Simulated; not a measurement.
# Turning moments in GdCo₅

GdCo₅ is taken as an experimental structure (space group P6/mmm), 6 atoms in the cell. Source: COD entry 1524812; it may be a high-temperature, high-pressure or metastable form.

```
Co Gd
1.0
     4.96000    0.00000    0.00000
    -2.48000    4.29549    0.00000
     0.00000    0.00000    3.98900
Co Gd
5 1
Cartesian
  2.4800 0.0000 1.9945
  1.2400 2.1477 1.9945
  -1.2400 2.1477 1.9945
  0.0000 2.8637 0.0000
  2.4800 1.4318 0.0000
  0.0000 0.0000 0.0000
```

Site labels below count the atoms in this order, from 1.

Theory: DFT, PBE, PAW, plane waves, scalar-relativistic.

* Plane-wave cutoff: 420 eV
* k-point mesh: 3×3×4 (Γ-centred)
* Occupations: Gaussian smearing, 0.05 eV
* Valence electrons: 103

Moments by site are taken inside atomic spheres; the rest lies between them.

The mesh is too coarse to rank close states of a metal with certainty: differences of some tens of meV/atom may change, at times in sign.

Spins are non-collinear (multicollinear form of the functional); moments are vectors (x, y, z) in μB. Without spin–orbit coupling a common rotation of all moments costs nothing, so only their relative directions matter.

A converged state need not be the lowest one of the cell; “lowest” counts the 11 runs made.

Launched as:
```sh
dft run input.yaml --threads 4 --pin off --max-ram 9216MiB --backend cpu --events-out ev --progress --plain --runs-dir out
```

Machine: 4 threads of Arm Neoverse V2, on a shared host.

A converged run took 13 to 150 s.

```tsv
starting vectors	settings	outcome	final moments	F − F(lowest) (meV/atom)
Co1 (0.00, 0.00, 3.00), Co2 (0.00, 0.00, 3.00), Co3 (0.00, 0.00, 3.00), Co4 (0.00, 0.00, 3.00), Co5 (0.00, 0.00, 3.00), Gd6 (0.00, 0.00, 7.00)	parallel moments along z	converged in 24 iterations	Co1 (0.00, 0.00, 1.50), Co2 (0.00, 0.00, 1.50), Co3 (0.00, 0.00, 1.50), Co4 (0.00, 0.00, 1.47), Co5 (0.00, 0.00, 1.47), Gd6 (0.00, 0.00, 6.74) μB (all parallel), no gap	30.8
Co1 (0.00, 0.00, 3.00), Co2 (0.00, 0.00, 3.00), Co3 (0.00, 0.00, 3.00), Co4 (0.00, 0.00, -3.00), Co5 (0.00, 0.00, -3.00), Gd6 (0.00, 0.00, 7.00)	opposed moments +++--+ along z	converged in 47 iterations	Co1 (0.00, 0.00, -1.54), Co2 (0.00, 0.00, -1.54), Co3 (0.00, 0.00, -1.54), Co4 (0.00, 0.00, -1.49), Co5 (0.00, 0.00, -1.49), Gd6 (0.00, 0.00, 7.15) μB (one large moment, small ones opposed), no gap	0.0
Co1 (3.00, 0.00, 0.00), Co2 (-3.00, 0.00, 0.00), Co3 (-3.00, 0.00, 0.00), Co4 (-1.50, -2.60, 0.00), Co5 (-1.49, 2.61, 0.00), Gd6 (7.00, 0.00, 0.00)	flat spiral with wave vector (0 1 0) of the cell	converged in 47 iterations	Co1 (-1.54, 0.00, 0.00), Co2 (-1.54, 0.00, 0.00), Co3 (-1.54, 0.00, 0.00), Co4 (-1.49, 0.00, 0.00), Co5 (-1.49, 0.00, 0.00), Gd6 (7.15, -0.01, 0.00) μB (one large moment, small ones opposed), no gap	0.0
Co1 (3.00, 0.00, 0.00), Co2 (3.00, 0.00, 0.00), Co3 (-3.00, 0.00, 0.00), Co4 (1.51, -2.59, 0.00), Co5 (1.49, 2.60, 0.00), Gd6 (-7.00, 0.01, 0.00)	flat spiral with wave vector (1 0 0) of the cell	converged in 50 iterations	Co1 (1.54, 0.00, 0.00), Co2 (1.54, 0.00, 0.00), Co3 (1.54, 0.00, 0.00), Co4 (1.49, 0.00, 0.00), Co5 (1.49, 0.00, 0.00), Gd6 (-7.15, -0.01, 0.00) μB (one large moment, small ones opposed), no gap	0.0
Co1 (-0.47, 2.82, -0.91), Co2 (0.57, -1.95, -2.21), Co3 (-2.14, 2.02, 0.56), Co4 (1.96, -1.38, -1.81), Co5 (2.22, 1.39, -1.46), Gd6 (3.96, -5.73, -0.73)	moments in random directions	converged in 59 iterations	Co1 (-0.70, 1.35, -0.24), Co2 (-0.70, 1.35, -0.24), Co3 (-0.70, 1.35, -0.24), Co4 (-0.68, 1.30, -0.23), Co5 (-0.68, 1.30, -0.23), Gd6 (3.26, -6.27, 1.11) μB (one large moment, small ones opposed), no gap	0.0
Co1 (0.52, 0.00, 2.95), Co2 (0.52, 0.00, 2.95), Co3 (0.52, 0.00, 2.95), Co4 (0.52, 0.00, -2.95), Co5 (0.52, 0.00, -2.95), Gd6 (1.22, 0.00, 6.89)	moments +++--+ canted by 10 degrees	converged in 57 iterations	Co1 (0.50, 0.00, -1.46), Co2 (0.50, 0.00, -1.46), Co3 (0.50, 0.00, -1.46), Co4 (0.48, 0.00, -1.40), Co5 (0.48, 0.00, -1.40), Gd6 (-2.33, 0.00, 6.76) μB (one large moment, small ones opposed), no gap	0.0
Co1 (-1.48, 2.30, -1.23), Co2 (2.01, -1.34, -1.78), Co3 (1.07, 2.76, 0.47), Co4 (-2.28, 0.90, -1.73), Co5 (1.27, -0.24, -2.70), Gd6 (-3.14, 0.01, 6.26)	moments in random directions	converged in 49 iterations	Co1 (0.60, 0.17, -1.41), Co2 (0.60, 0.17, -1.41), Co3 (0.60, 0.17, -1.41), Co4 (0.58, 0.16, -1.36), Co5 (0.58, 0.16, -1.36), Gd6 (-2.79, -0.79, 6.53) μB (one large moment, small ones opposed), no gap	0.0
Co1 (0.00, 0.00, 3.00), Co2 (0.00, 0.00, 3.00), Co3 (0.00, 0.00, 3.00), Co4 (0.00, 0.00, 3.00), Co5 (0.00, 0.00, 3.00), Gd6 (0.00, 0.00, -7.00)	opposed moments +++++- along z	converged in 22 iterations	Co1 (0.00, 0.00, 1.54), Co2 (0.00, 0.00, 1.54), Co3 (0.00, 0.00, 1.54), Co4 (0.00, 0.00, 1.49), Co5 (0.00, 0.00, 1.49), Gd6 (0.00, 0.00, -7.15) μB (one large moment, small ones opposed), no gap	0.0
Co1 (0.00, 0.00, 3.00), Co2 (0.00, 0.00, -3.00), Co3 (0.00, 0.00, -3.00), Co4 (0.00, 0.00, 3.00), Co5 (0.00, 0.00, 3.00), Gd6 (0.00, 0.00, 7.00)	opposed moments +--+++ along z	converged in 54 iterations	Co1 (0.00, 0.00, 1.50), Co2 (0.00, 0.00, 1.50), Co3 (0.00, 0.00, 1.50), Co4 (0.00, 0.00, 1.47), Co5 (0.00, 0.00, 1.47), Gd6 (0.00, 0.00, 6.74) μB (all parallel), no gap	30.8
Co1 (2.30, 0.00, 1.93), Co2 (-2.30, 0.00, 1.93), Co3 (2.30, 0.00, 1.93), Co4 (-2.30, 0.00, 1.93), Co5 (2.30, 0.00, 1.93), Gd6 (-5.36, 0.00, 4.50)	parallel moments fanned out by 50 degrees	converged in 49 iterations	Co1 (1.46, 0.00, -0.49), Co2 (1.46, 0.00, -0.49), Co3 (1.46, 0.00, -0.49), Co4 (1.41, 0.00, -0.47), Co5 (1.41, 0.00, -0.47), Gd6 (-6.78, 0.00, 2.28) μB (one large moment, small ones opposed), no gap	0.0
Co1 (-2.45, 1.13, 1.30), Co2 (1.70, 2.25, -1.01), Co3 (1.17, -1.04, -2.56), Co4 (0.72, 2.35, -1.73), Co5 (1.70, -2.24, 1.04), Gd6 (-5.77, 0.30, -3.95)	moments in random directions, preconditioner LDOS	converged in 60 iterations	Co1 (1.42, 0.15, 0.58), Co2 (1.42, 0.15, 0.58), Co3 (1.42, 0.15, 0.58), Co4 (1.37, 0.15, 0.56), Co5 (1.37, 0.15, 0.56), Gd6 (-6.58, -0.72, -2.70) μB (one large moment, small ones opposed), no gap	0.0
```

The ends span 30.8 meV/atom.
